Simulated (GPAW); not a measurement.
Hf:

```xyz
2
Lattice="3.1967 0.0000 0.0000 -1.5983 2.7684 0.0000 0.0000 0.0000 5.0578" Properties=species:S:1:pos:R:3 pbc="T T T"
Hf    1.5984    0.9228    3.7934
Hf    0.0000    1.8456    1.2645
```

```yaml
Program: GPAW 26.7.0
Task: relaxation of cell and atoms
Functional: RPBE
Dispersion: D3(BJ)
Potentials_or_basis: the program's PAW data sets (release 1.2.1) made for this functional
Cutoff: 600 eV
Basis: pw
k_mesh: 10 × 10 × 5
Occupations: fermi-dirac, width 0.05 eV
Spin: no spin polarisation
```

At the start: pressure -23.7 GPa; volume 22.38 Å³/atom.

How do energy, volume and symmetry change on relaxing?

Over 6 steps the energy falls by 352.9 meV/atom and the volume is 18.25 Å³/atom (-18.5 %); space group P6_3/mmc (No. 194, to 0.05 Å).

Step by step:
| step | energy change (eV) | largest force (eV/Å) | pressure (GPa) | volume (Å³) |
| --- | --- | --- | --- | --- |
| 1 | 0.0000 | 0.0000 | -23.75 | 44.76 |
| 2 | -0.3986 | 0.0000 | -17.31 | 41.69 |
| 3 | -0.6985 | 0.0000 | 3.03 | 35.87 |
| 4 | -0.7053 | 0.0000 | -0.19 | 36.57 |
| 5 | -0.7055 | 0.0000 | -0.05 | 36.54 |
| 6 | -0.7059 | 0.0000 | 0.08 | 36.50 |

Final structure:
```
Hf
1.0
     2.97684    0.00000    0.00000
    -1.48842    2.57802    0.00000
     0.00000    0.00000    4.75566
Hf
2
Direct
  0.66667 0.33333 0.75000
  0.33333 0.66667 0.25000
```

Caveat: the real-space grid changes only in steps as the cell moves; the volume moved by over 15 % at a fixed basis, so the end points are rough; the volume moved by -18 % from the deposited cell, more than functionals usually miss; pairwise dispersion overbinds metals, which lowers pressure and volume.

The RPBE+D3(BJ) cell relaxation behind this (2 atoms in its input) took 2.9 min of wall time on one thread of Arm Neoverse V1. The host was shared with other jobs.
